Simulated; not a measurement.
# YbGe2Ru2 (I4/mmm): notebook

One crystal, YbGe2Ru2, is run at these levels: PBEsol; tasks: single point.

All numbers are computed with an electronic-structure code; they aren't measurements. Logs are shortened: lines on timing, memory, paths and dates and some standing lists are left out, and cuts for length are marked.

**1. The crystal as given**

The structure is tetragonal, space group I4/mmm (No. 139). Conventional cell: a = 4.203 Å, b = 4.203 Å, c = 9.763 Å, α = 90.00°, β = 90.00°, γ = 90.00°. Yb (site symmetry 4/mmm) is surrounded by 10 Ge at 3.21 to 3.66 Å and 8 Ru at 3.22 Å. Around Ru (site symmetry -4m2) lie 4 Ge at 2.43 Å. Ge (site symmetry 4mm) has 4 Ru at 2.43 Å and 1 Ge at 2.44 Å as nearest neighbours.

**2. Single point, PBEsol, collinear spin, ferromagnetic start**

input.yaml

```yaml
crystal:
  lattice:
    - [-2.1015, 2.1015, 4.8815]
    - [2.1015, -2.1015, 4.8815]
    - [2.1015, 2.1015, -4.8815]
  atoms:
    - { symbol: Yb, position: [0.0, 0.0, 0.0], spin: 2.5 }
    - { symbol: Ru, position: [0.25, 0.75, 0.5], spin: 2.5 }
    - { symbol: Ru, position: [0.75, 0.25, 0.5], spin: 2.5 }
    - { symbol: Ge, position: [0.625, 0.625, 0.0] }
    - { symbol: Ge, position: [0.375, 0.375, 0.0] }
hamiltonian:
  xc: pbesol
  pseudopotentials: { kind: paw }
magnetization:
  spin_polarized: true
kpoints:
  mp_grid: { grid: [9, 9, 9] }
scf:
  occupations: { method: fermi_dirac, width: 0.05 }
output:
  forces: true
  stress: true
  eigenvalues: true
```

Potentials or basis: built-in PAW.

On the command line:

```
> dft run input.yaml --threads 2 --pin off --max-ram 5632MiB --backend cpu --events-out ev --progress --plain --runs-dir out
```

Output:

```text
Warning: where an SCF of this run starts from atoms to list the orders of its open shells, Yb (site 0, from 0) starts with 0.44 μB on its 4f shell and 0.44 μB on its 5d shell, in the place of the 2.50 μB that the deck gives it: its open shells can hold no more by Hund's first rule. To start from spheres of the given moment, type scf.initial_density.shell_occupations: []
Warning: RAYON_NUM_THREADS=2 ignored (pool sized by the plan → 2); use --threads N
Engine: dft, aarch64-unknown-linux-gnu
Pseudopotentials: kind: paw
Pseudopotential: Yb, paw, valence charge 24, recommended cutoff 420 eV (normal), Yb.paw
Pseudopotential: Ru, paw, valence charge 16, recommended cutoff 420 eV (normal), Ru.paw
Pseudopotential: Ge, paw, valence charge 14, recommended cutoff 420 eV (normal), Ge.paw
Functional definition: PBEsol
  exchange = pbesol_x
  correlation = pbesol_c
Crystal: 5 atoms, lattice volume = 86.233 Å³
Basis set: ecut = 420 eV, 1661 PW (Γ), exchange–correlation on 80×80×80 points (8 copies of the dense FFT grid, shifted against one another)
Bands: 55, of which v1, the nominal top of the filled ones, is band 42 counted from 1 (41 counted from 0)
Symmetry: 16 space group operations
Space group: I4/mmm (ITA 139), of the structure as read, at distance tolerance 4.4e-5 Å
Magnetic group: BNS 139.531 (UNI 1191), of the structure as read, at distance tolerance 4.4e-5 Å
k-points: 75 of 729
Non-local potential: Yb, projectors of the file, l = 0: 3, l = 1: 2, l = 2: 2, l = 3: 3
Non-local potential: Ru, projectors of the file, l = 0: 3, l = 1: 2, l = 2: 2, l = 3: 1
Non-local potential: Ge, projectors of the file, l = 0: 2, l = 1: 2, l = 2: 3, l = 3: 1
PAW form: soft (Blöchl's): semilocal exchange-correlation on the pseudo side does not see the compensation charge
PAW frozen core: Yb, regenerated for the run's functional, and the local potential with it (the file was generated under x = pbe(κ = 0.804, μ = 0.2195149727645171), c = pbe(β = 0.06672455060314922))
PAW frozen core: Ru, regenerated for the run's functional, and the local potential with it (the file was generated under x = pbe(κ = 0.804, μ = 0.2195149727645171), c = pbe(β = 0.06672455060314922))
PAW frozen core: Ge, regenerated for the run's functional, and the local potential with it (the file was generated under x = pbe(κ = 0.804, μ = 0.2195149727645171), c = pbe(β = 0.06672455060314922))
PAW one-centre angular grid: Yb, 590 points (default); XC on 64 Gauss nodes
PAW one-centre angular grid: Ru, 590 points (default); XC on 64 Gauss nodes
PAW one-centre angular grid: Ge, 590 points (default); XC on 64 Gauss nodes
[... 20 lines left out ...]
SCF iter  14: F=—  HF=-33819.260416 eV  |F-HF|=—  |Δ(HF+E_count)|=   2.79e-6  Δρ=2.06e-5 (↑1.50e-5 ↓2.06e-5)  dr2=1.01e-6  dr2_m=1.05e-7  M=0.006 μB ∫|m|=0.007 μB  β_m=0.95  ethr=6.91e-9  ⟨swp⟩=2.4  Hψ=14938  notcnv=0  defer=695
SCF iter  15: F=—  HF=-33819.260418 eV  |F-HF|=—  |Δ(HF+E_count)|=   1.20e-6  Δρ=2.71e-5 (↑1.54e-5 ↓2.71e-5)  dr2=3.39e-7  dr2_m=3.38e-7  M=0.005 μB ∫|m|=0.006 μB  β_m=0.98  ethr=1.21e-9  ⟨swp⟩=2.0  Hψ=14434  notcnv=0  defer=695
SCF iter  16: F=—  HF=-33819.260418 eV  |F-HF|=—  |Δ(HF+E_count)|=   1.00e-8  Δρ=1.99e-5 (↑1.99e-5 ↓1.01e-5)  dr2=4.51e-7  dr2_m=1.32e-7  M=0.003 μB ∫|m|=0.003 μB  β_m=0.94  ethr=4.03e-10  ⟨swp⟩=2.7  Hψ=16074  notcnv=0  defer=695
SCF iter  17: F=—  HF=-33819.260418 eV  |F-HF|=—  |Δ(HF+E_count)|=   9.16e-8  Δρ=9.96e-6 (↑9.96e-6 ↓8.10e-6)  dr2=3.76e-9  dr2_m=6.39e-8  M=0.002 μB ∫|m|=0.002 μB  β_m=0.57  ethr=4.03e-10  ⟨swp⟩=2.3  Hψ=14020  notcnv=0  defer=695
SCF iter  18: F=—  HF=-33819.260418 eV  |F-HF|=—  |Δ(HF+E_count)|=   2.39e-9  Δρ=3.14e-6 (↑2.18e-6 ↓3.14e-6)  dr2=3.83e-8  dr2_m=4.69e-10  M=-0.000 μB ∫|m|=0.000 μB  β_m=0.83  ethr=4.48e-12  ⟨swp⟩=3.5  Hψ=20826  notcnv=0  defer=695
SCF iter  19: F=—  HF=-33819.260418 eV  |F-HF|=—  |Δ(HF+E_count)|=   2.05e-8  Δρ=2.07e-6 (↑2.07e-6 ↓1.23e-6)  dr2=1.20e-8  dr2_m=5.39e-10  M=-0.000 μB ∫|m|=0.000 μB  β_m=0.76  ethr=4.48e-12  ⟨swp⟩=2.8  Hψ=14992  notcnv=0  defer=695
SCF iter  20: F=—  HF=-33819.260418 eV  |F-HF|=—  |Δ(HF+E_count)|=   6.28e-9  Δρ=8.32e-7 (↑8.32e-7 ↓3.96e-7)  dr2=1.20e-9  dr2_m=1.09e-10  M=-0.000 μB ∫|m|=0.000 μB  β_m=0.79  ethr=4.48e-12  ⟨swp⟩=2.5  Hψ=14787  notcnv=0  defer=695
SCF iter  21: F=-33819.260418 eV  HF=-33819.260418 eV  |F-HF|=1.16e-10  |Δ(HF+E_count)|=   2.24e-9  Δρ=1.78e-7 (↑9.69e-8 ↓1.78e-7)  dr2=9.47e-11  dr2_m=5.28e-12  M=-0.000 μB ∫|m|=0.000 μB  ethr=1.42e-12  ⟨swp⟩=8.8  Hψ=41524  notcnv=0
SCF 1 converged in 21 iterations: F = -33819.260418 eV  dr2 = 9.47e-11
WARN: the starting moments were not kept: the SCF closed with an absolute magnetisation of 1.2e-4 μB, where they sum to 7.5 μB in size (3 sites). That is at most 0.1 of that sum. Measured as dr2_m measures the in/out step, that magnetisation stands 2.8e-8 eV from none, at or under the dr2_threshold of 1.0e-7 eV: it is no larger than a step whose dr2_m would equal this threshold. The system may hold no moment; this SCF shows only that its start led to no more than that. To try another start: raise the starting moments (crystal.atoms[].spin, magnetization.per_species, magnetization.initial_magnetization, or on a non-collinear deck that types none of these the spinor_matrix: blocks that start its atoms; where the total moment is fixed, keep their sum and leave initial_magnetization as it is; typed ones take the place of any that the run laid by itself, positive ones on a crystal's lanthanoids without a Hubbard term where scf.initial_density.shell_occupations: [] is typed) or, if the notice of its spin-set hold's release reads "site moments contracting" or "site moments show no strong build", lengthen the hold (scf.mixing.spin_hold: { on: { confirm: 4 } }). Each may lead to a state that holds a moment. A second SCF, from the converged charge density, with the starting moments and any scf.initial_density.shell_occupations laid on it anew, would have followed, and was not run: the deck does not ask for one (magnetization.retry_lost_moments is false, the default). To let it run, set magnetization.retry_lost_moments: true and run the deck again, where that key's refused combinations let it; where memory then withholds it, that run's warning says so.
SCF converged after 21 iterations
Magnetization: -0.0001 μB (41.9999 up, 42.0001 down)
Absolute magnetization: 0.0001 μB (∫|ρ↑−ρ↓|, with the PAW one-centre terms)
Spin contamination: 0.0000 ħ² per cell (⟨S²⟩ above its minimum at these occupations)
Per-site moments (μB) at R_I (Å): [(-0.00010698223634277933, 1.3252694589592326), (-2.418252295626466e-6, 1.0024358877871118), (-2.418252295593525e-6, 1.0024358877871118), (2.508921083818264e-7, 1.0024358877871118), (2.5089210833423493e-7, 1.0024358877871118)]
Free energy (F): -33819.260418 eV
Harris-Foulkes:  -33819.260418 eV  (|F-HF|=1.16e-10)
Internal energy: -33819.206452 eV  (E = F + TS)
E sigma→0 (E₀):  -33819.233435 eV
Entropy (-TS):   -0.053966 eV (-10.793 meV/atom)
Fermi energy:    16.269845 eV
--- Per-component energies (eV) ---
  E_band       = -241.706582
  E_kinetic    = 1620.261492
  E_local      = -12511.025191  (includes V_loc(G=0)·N_el)
  E_nonlocal   = 2080.331366
  E_hartree    = 5169.095574
  E_xc         = -696.477805
  E_vxc        = -816.916942  (∫ρ·V_xc dr)
  E_paw        = -17991.520036  (= ΣΔE_a)
  E_vpaw       = -952.548976  (= ΣTr[D̂ρ^β])
  E_aug_tail   = 0.000219  (compensation charges beyond the density's cutoff)
  E_ewald      = -11493.343728
  E_core_change = 3.471658  (= ΣΔE_core)
  E_smearing   = -0.053966  (= −TS)
  E_closure    = -0.000000  (closes the sum)
  Σ components = -33819.260418   (vs F -33819.260418, Δ=0.00e0)
--- Forces (eV/Å), atoms counted from 1 ---
  atom   1  Yb     0.00000000     0.00000000     0.00000000
  atom   2  Ru     0.00000000     0.00000000     0.00000000
  atom   3  Ru    -0.00000000    -0.00000000     0.00000000
  atom   4  Ge     0.00000000    -0.00000000     0.80048711
  atom   5  Ge     0.00000000    -0.00000000    -0.80048711
  max |Σ_I F_I| component: 1.11e-16 eV/Å
--- Stress (GPa, compression-positive) ---
       -1.755778       0.000000       0.000000
        0.000000      -1.755778       0.000000
        0.000000      -0.000000       2.384132
  P = ⅓ Tr σ = -0.3758 GPa (-3.758 kbar)
--- Band table (eV; the first three rows and the last of 150) ---
  k-point 0 ↑: bands = ["-55.6602", "-55.6259", "-34.9473", "-25.8616", "-25.8616", "-25.6655", "-25.6655", "-25.6600", "-25.6138", "-7.8314", "-7.7521", "-7.7521", "-7.6692", "-7.6644", "-7.6543", "-7.6431", "-7.6431", "-7.6325", "-7.5962", "-7.2518", "-7.2518", "-7.1643", "5.1341", "8.3962", "10.7591", "12.4237", "12.4237", "12.8933", "14.1651", "14.8033", "14.8033", "15.3373", "15.6410", "15.9109", "15.9109", "15.9623", "15.9905", "16.0147", "16.0147", "16.2325", "16.3119", "16.3119", "16.4056", "17.0250", "17.6660", "19.6164", "19.6164", "19.8725", "20.5965", "21.6573", "23.2150", "23.7508", "23.7508", "23.8132", "26.2073"]
  k-point 1 ↑: bands = ["-55.6581", "-55.6279", "-34.9471", "-25.8648", "-25.8367", "-25.6920", "-25.6632", "-25.6570", "-25.6163", "-7.8318", "-7.7539", "-7.7500", "-7.6695", "-7.6638", "-7.6604", "-7.6447", "-7.6444", "-7.6332", "-7.5938", "-7.2560", "-7.2559", "-7.1653", "5.3151", "8.4518", "10.9604", "12.0457", "12.5440", "13.0877", "13.8581", "14.3889", "15.1823", "15.3536", "15.5590", "15.8262", "15.8656", "15.9718", "15.9866", "16.0049", "16.0100", "16.0529", "16.2058", "16.2138", "16.2501", "16.8972", "17.9569", "18.5931", "20.1588", "20.1888", "21.3405", "22.4050", "22.5370", "23.3004", "24.4010", "24.8487", "25.0628"]
  k-point 2 ↑: bands = ["-55.6530", "-55.6329", "-34.9466", "-25.8730", "-25.7732", "-25.7586", "-25.6574", "-25.6495", "-25.6226", "-7.8325", "-7.7588", "-7.7484", "-7.6700", "-7.6693", "-7.6623", "-7.6481", "-7.6478", "-7.6370", "-7.5887", "-7.2677", "-7.2665", "-7.1652", "5.7631", "8.5874", "11.0989", "11.9039", "12.8558", "13.3060", "13.4431", "13.6002", "15.1547", "15.3122", "15.5300", "15.5844", "15.6129", "15.8994", "15.9663", "15.9944", "15.9945", "16.0509", "16.0877", "16.1111", "16.1808", "16.7003", "17.9997", "18.2189", "20.5524", "21.2666", "21.7259", "21.9524", "22.5461", "23.4913", "23.7137", "24.8206", "25.4904"]
  k-point 74 ↓: bands = ["-55.6591", "-55.6269", "-34.9475", "-25.8563", "-25.8558", "-25.6720", "-25.6714", "-25.6579", "-25.6147", "-7.8310", "-7.7511", "-7.7503", "-7.6777", "-7.6562", "-7.6495", "-7.6457", "-7.6446", "-7.6408", "-7.5870", "-7.2581", "-7.2461", "-7.1873", "6.1028", "7.0745", "11.0314", "12.6216", "12.6434", "13.0213", "13.5959", "13.7911", "13.9058", "14.6442", "15.8185", "15.8506", "15.9155", "15.9886", "16.0071", "16.0224", "16.0290", "16.2608", "16.2738", "16.5680", "17.7734", "18.1802", "19.3958", "20.0661", "20.2674", "20.4339", "21.2363", "21.5630", "22.0289", "22.3729", "22.4987", "23.8486", "24.1303"]
```

Run time: 1.9 min. Hardware: 2 threads of Arm Neoverse N1, shared host; peak memory 0.79 GiB.

Results:

```
Free energy            : -33819.2604 eV
Pressure               : -0.4 GPa
Largest force          : 0.800 eV/Å
Band gap on the k mesh : none (metal or under the smearing width)
Net moment             : 0.00 μB per cell
Absolute moment        : 0.00 μB per cell
```

Forces on the atoms (eV/Å):
```
Yb   0.000  0.000  0.000
Ru   0.000  0.000  0.000
Ru   0.000  0.000  0.000
Ge   0.000  0.000  0.800
Ge   0.000  0.000 -0.800
```

Caveat: spin-orbit coupling is left out, which moves the levels of the heavy elements; the cell's inner coordinates are idealised or old, which leaves forces on the atoms; without U or exact exchange the f levels are misplaced, which can close gaps and shift moments and volumes; the PAW data sets come from PBE, with cores solved anew for the run's functional, which leaves a small shift of forces and pressure; the starting moments weren't kept.

[end of part 1 of 2]
